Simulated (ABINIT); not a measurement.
Crystal: ZrS.

```
Zr S
1.0
     0.00000    2.62500    2.62500
     2.62500    0.00000    2.62500
     2.62500    2.62500    0.00000
Zr S
1 1
Direct
  0.00000 0.00000 0.00000
  0.50000 0.50000 0.50000
```

Base run:

| Quantity | Value |
| --- | --- |
| Program | ABINIT 10.8.3 (patched build) |
| Functional | SOGGA |
| Potentials or basis | JTH PAW PBE v2.0 |
| Cutoff | 544 eV |
| k mesh | 9 × 9 × 9 |
| Occupations | fermi-dirac, width 0.05 eV |
| Spin | no spin polarisation |

Its results: band gap on the k mesh none (metal or under the smearing width); pressure -8.3 GPa.

Question: After a change of settings the same cell gave: band gap on the k mesh none (metal or under the smearing width); pressure -0.8 GPa. Which change was it?
A. functional from SOGGA to HCTH407
B. functional from SOGGA to PBEsol; spin from no spin polarisation to spin-orbit coupling, no magnetisation
C. functional from SOGGA to BP86
D. functional from SOGGA to PW91; spin from no spin polarisation to spin-orbit coupling, no magnetisation

Answer: C.

Caveats: the PAW data sets were made with another functional, which shifts forces and pressure a little.

Runs at the PBE level aren't shown here.

Run times: 6 timed runs behind this (inputs of 2 atoms) needed 34 s to 2.9 min of wall time each (median 86 s), on one thread of AMD EPYC 9R14 (Zen 4). Of these: BP86 band structure, 34 s; PW91 band structure with spin-orbit coupling, 2.9 min. Launch command: `abinit run.abi > log 2>&1`. Each time covers all that its run computed. The hosts were shared with other jobs.
